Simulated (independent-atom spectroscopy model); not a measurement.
Simulated for a thin foil from relativistic binary-encounter-Bethe cross sections with tabulated yields, Coster-Kronig feeding and branching; no absorption or detector response. Only a fixed set of main lines is modelled (Kα, Kβ; from Sc Lℓ, Lη, Lα, Lβ1-4,6,15, Lγ1-3; from Gd Mα and Mβ, which are rough), and Siegbahn partners within 80 eV are merged at their weighted mean. Lines under 0.5 % are left out. Conditions: 300 keV beam, spectrum up to 20 keV.

Task: Every element of the compound shows at least one peak. Which elements are present, and in what ratio?

```
energy (keV)  relative intensity
       0.957                 5.2
       0.984                 2.2
       1.098               100.0
       1.125                45.6
       1.193                 5.6
       1.582                 2.2
       1.649                0.82
       1.806                55.1
       1.872                23.7
       1.943                 3.3
       9.243                98.2
      10.263                13.8
      14.142                35.1
      15.832                 5.5
      16.085                0.71
```

In this model the signal per atom, relative to the largest, is 0.908 for the peak at 1.098, 1.00 for the peak at 1.806.

Result: SrGa₂. Assignments: 0.957 Ga Lℓ, 0.984 Ga Lη, 1.098 Ga Lα1,2, 1.125 Ga Lβ1, 1.193 Ga Lβ3,4, 1.582 Sr Lℓ, 1.649 Sr Lη, 1.806 Sr Lα1,2, 1.872 Sr Lβ1, 1.943 Sr Lβ3,4, 9.243 Ga Kα1,2, 10.263 Ga Kβ1,3, 14.142 Sr Kα1,2, 15.832 Sr Kβ1,3, 16.085 Sr Kβ2. Intensity over signal per atom gives Ga 100.0/0.908 ≈ 110, Sr 55.1/1.00 ≈ 55, in the ratio 2 : 1.
